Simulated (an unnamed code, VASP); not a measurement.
# RbH: VASP beside the unnamed code

```
CELL_PARAMETERS angstrom
0.00000 3.02219 3.02219
3.02219 0.00000 3.02219
3.02219 3.02219 0.00000
ATOMIC_POSITIONS crystal
Rb 0.00000 0.00000 0.00000
H 0.50000 0.50000 0.50000
```

Alike in both runs: task single point; functional PBE; k mesh 8 × 8 × 8; occupations gaussian, width 0.02 eV; non-collinear spin, spin-orbit coupling.

|  | VASP | unnamed code |
| --- | --- | --- |
| version | VASP 6.6.1 | unnamed code |
| potentials or method | VASP PAW PBE potentials, release 64 (Rb_sv, H) | plane waves, PAW |
| plane-wave cutoff (eV) | 520 | 420 |
| valence electrons in the cell | 10 | 10 |

VASP gave:

* gap on the k mesh at the Fermi level (eV): 2.91
* least direct gap on the mesh (eV): 2.91
* net moment per atom (μB): 0.00

Estimate the unnamed code's values.

gap on the k mesh at the Fermi level (eV): 2.92; least direct gap on the mesh (eV): 2.92; net moment per atom (μB): 0.00.
